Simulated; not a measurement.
# Mn3Si: a prediction, then the measurements

Level of theory: DFT PBE, scalar-relativistic, plane waves, PAW.

Settings: cutoff 420 eV, Γ-centred mesh 14×14×14 on the computed 4-atom cell, Gaussian smearing of 0.10 eV; collinear spin from starting moments 2.67 -0.82 -0.82 0 μB.

Relaxed structure, symmetry kept:

```xyz
4
Lattice="0.0000 2.8211 2.8211 2.8211 0.0000 2.8211 2.8211 2.8211 0.0000" Properties=species:S:1:pos:R:3 pbc="T T T"
Mn    2.8211    2.8211    2.8211
Mn    1.4106    1.4106    1.4106
Mn    4.2317    4.2317    4.2317
Si    0.0000    0.0000    0.0000
```

```json
{
 "Space group": "Fm-3m (No. 225)",
 "Volume per atom": "11.23 Å³",
 "Formation energy from the elements' standard states (uncorrected)": "-0.306 eV/atom",
 "Kohn–Sham band gap": "none (metal)",
 "Density of states at the Fermi level": "2.35 states/eV per cell",
 "Löwdin character within 0.5 eV of the Fermi level": "Mn 3d 93 %",
 "Bader charges (e)": "Mn (1 in the cell) 0.33, Mn (2 in the cell) -0.04, Si (1 in the cell) -0.25",
 "Total moment": "1.01 μB per cell",
 "Site moments (μB; atoms counted from 1 over the whole cell)": "Mn (atom 1) 2.43, Mn (atom 2) -0.75, Mn (atom 3) -0.75"
}
```

Only this magnetic start was tried.

**What was measured.**

From “Stability of antiferromagnetism at high magnetic fields in Mn3Si”, 2001, arxiv:cond-mat/0111048, for a bulk crystal of Mn3Si: lattice constant a 5.722 Å.

Against the measured lattice constant a of Mn3Si, 5.722 Å (the paper above), the calculated 5.642 Å is off by -1.4 %. The calculation is for 0 K without zero-point motion.

Cost: 1 run of about 1.6 core-minutes, on Arm Neoverse V1 (shared hosts).